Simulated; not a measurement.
ScGa3:

```
CELL_PARAMETERS angstrom
4.09500 0.00000 0.00000
0.00000 4.09500 0.00000
0.00000 0.00000 4.09500
ATOMIC_POSITIONS crystal
Ga 0.50000 0.50000 0.00000
Ga 0.50000 0.00000 0.50000
Ga 0.00000 0.50000 0.50000
Sc 0.00000 0.00000 0.00000
```

* Program: an electronic-structure code
* Task: relaxation of cell and atoms
* Functional: BLYP
* Potentials or basis: built-in PAW
* Cutoff: 420 eV (not typed: the program's choice for these potentials)
* k mesh: 7 × 7 × 7
* Occupations: fermi-dirac, width 0.05 eV
* Spin: no spin polarisation

At the start: volume 17.17 Å³/atom.

How do energy, volume and symmetry change on relaxing?

It ends after 5 steps and the volume is 18.88 Å³/atom (+10.0 %); space group Pm-3m (No. 221, to 0.05 Å).

The path:
```tsv
step	energy change (eV)	largest force (eV/Å)	volume (Å³)
1	0.0000	0.0000	68.67
2	-0.1170	0.0000	78.03
3	-0.1318	0.0000	75.83
4	-0.1321	0.0000	75.52
5	-0.1337	0.0000	75.52
```

Final structure:
```cif
data_structure
_symmetry_space_group_name_H-M 'P 1'
_symmetry_Int_Tables_number 1
_cell_length_a 4.2268
_cell_length_b 4.2268
_cell_length_c 4.2268
_cell_angle_alpha 90.000
_cell_angle_beta 90.000
_cell_angle_gamma 90.000
_cell_volume 75.52
loop_
_atom_site_label
_atom_site_type_symbol
_atom_site_fract_x
_atom_site_fract_y
_atom_site_fract_z
_atom_site_occupancy
Ga1 Ga 0.50000 0.50000 0.00000 1
Ga2 Ga 0.50000 0.00000 0.50000 1
Ga3 Ga 0.00000 0.50000 0.50000 1
Sc1 Sc 0.00000 0.00000 0.00000 1
```

Caveat: the plane-wave basis is chosen anew once the cell has moved, so the energies of steps on either side of that aren't comparable; the PAW data sets come from PBE, with cores solved anew for the run's functional, which leaves a small shift of forces and pressure.

Timing: the BLYP cell relaxation behind this (4 atoms in its input) took 39 s of wall time on 2 threads of Intel Xeon at 2.5 GHz (Skylake/Cascade Lake), with a peak memory of 0.4 GiB. The command was `dft run input.yaml --threads 2 --pin off --max-ram 5632MiB --backend cpu --events-out ev --progress --plain --runs-dir out`. The host was shared with other jobs. The program was a development build.
